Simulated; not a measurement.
## How AlGaAs2 stores the work of compression

Theory: DFT PBE, scalar-relativistic, plane waves, PAW. Run with 420 eV cutoff, 12×12×12 k-mesh, Gaussian smearing of 0.02 eV, no spin polarisation.

Reference structure (relaxed):

```
Al Ga As
1.0
     2.02859    1.17121    6.62391
    -2.02859    1.17121    6.62391
     0.00000   -2.34241    6.62391
Al Ga As
1 1 2
Cartesian
  0.0000 0.0000 19.8665
  0.0000 0.0000 9.9392
  0.0000 0.0000 2.4768
  0.0000 0.0000 12.4290
```

Cell and atoms were relaxed at each target pressure within the start's symmetry (R3m), at zero temperature; other phases can be more stable under pressure. H = E + PV with P the target; E is the free energy at the smearing used, whose derivative the pressure is, per atom and counted from zero pressure.

| P (GPa) | V (Å³/atom) | E − E0 (meV) | H − H0 (meV) |
| --- | --- | --- | --- |
| 0 | 23.607 | 0.0 | 0.0 |
| 3 | 22.636 | 8.6 | 432.5 |
| 8 | 21.363 | 51.2 | 1117.9 |
| 15 | 20.062 | 143.1 | 2021.3 |

**Question.** Thermodynamics gives dH/dP = V along a relaxed path. Integrate V over P by the trapezoid rule and compare with the computed enthalpies.

**Answer.** With 1 eV/Å³ = 160.22 GPa, each step adds the mean volume times ΔP / 160.22:
```tsv
P (GPa)	∫V dP (meV)	H − H0 (meV)	difference (meV)
3	432.9	432.5	0.4
8	1119.5	1117.9	1.6
15	2024.4	2021.3	3.1
```

V(P) curves upward, so the trapezoid rule runs high; integrating a smooth curve through the same points puts that excess at about 2.8 meV at 15 GPa, against the 3.1 meV found.

**Question.** At 15 GPa, how much of the enthalpy change is stored energy and how much is the PV term?

**Answer.** E rises by 143 meV/atom and PV is 15 × 20.062 / 160.22 = 1878 meV/atom, so PV makes 93 % of ΔH. So between rival structures at high pressure a small difference in volume can outweigh the difference in energy: 1 % of this volume is worth 18.8 meV/atom at this pressure.

**Question.** What bulk modulus do the lowest pressures give?

**Answer.** From the pressures that the runs reached, -2.99 GPa (24.884 Å³) and 2.96 GPa (22.636 Å³), B = −ΔP/Δln V = 5.95 / 0.0947 = 63 GPa, a mean over that range.

**Question.** The gap is 0.365 eV at -2.99 GPa and 0.934 eV at 2.96 GPa. What pressure coefficient and volume deformation potential follow?

**Answer.** dE_g/dP = 95.6 meV/GPa, and a_V = dE_g/d ln V = −B dE_g/dP = -6.01 eV. A gap that opens under pressure, with a_V of several eV below zero, is what an s-like antibonding conduction edge gives, since compression pushes it up. If the edges move to other points of the zone within the range, this is a mean of two slopes. Gaps are Kohn–Sham gaps over the whole zone.

Stored energy is the small part of the enthalpy because elastic energy starts quadratically in the compression, while the PV term starts linearly; its share therefore grows at every step up to 15 GPa. The volume lost per unit pressure shrinks along the same path, as shortening the covalent bonds of an open tetrahedral network meets steeply rising Pauli repulsion. The mean modulus of 63 GPa is softer than measured for either GaAs or AlAs, in line with the usual underbinding of PBE.

The gaps are also well below those known for AlGaAs alloys of this composition. The missing derivative discontinuity of a semilocal functional is the likely main cause, though the cation order along [111] probably adds to it by folding an L state onto Γ, where repulsion lowers the conduction edge. The positive pressure coefficient fits a Γ-like edge, but it shouldn't be extrapolated to 15 GPa: X-like valleys in these arsenides typically fall under compression and can take over as the conduction minimum.

Run times: 9 of the runs behind this (inputs of 4 atoms) took 49 s to 3.2 min of wall time each (median 65 s), on 1 to 4 threads of Arm Neoverse V2. Among them: PBE cell relaxation, 58 s on 4 threads. Launch command of the longest: `dft run input.yaml --threads 1 --pin off --max-ram 2560MiB --backend cpu --events-out ev --progress --plain --runs-dir out`. The hosts were shared, and the program was a development build.
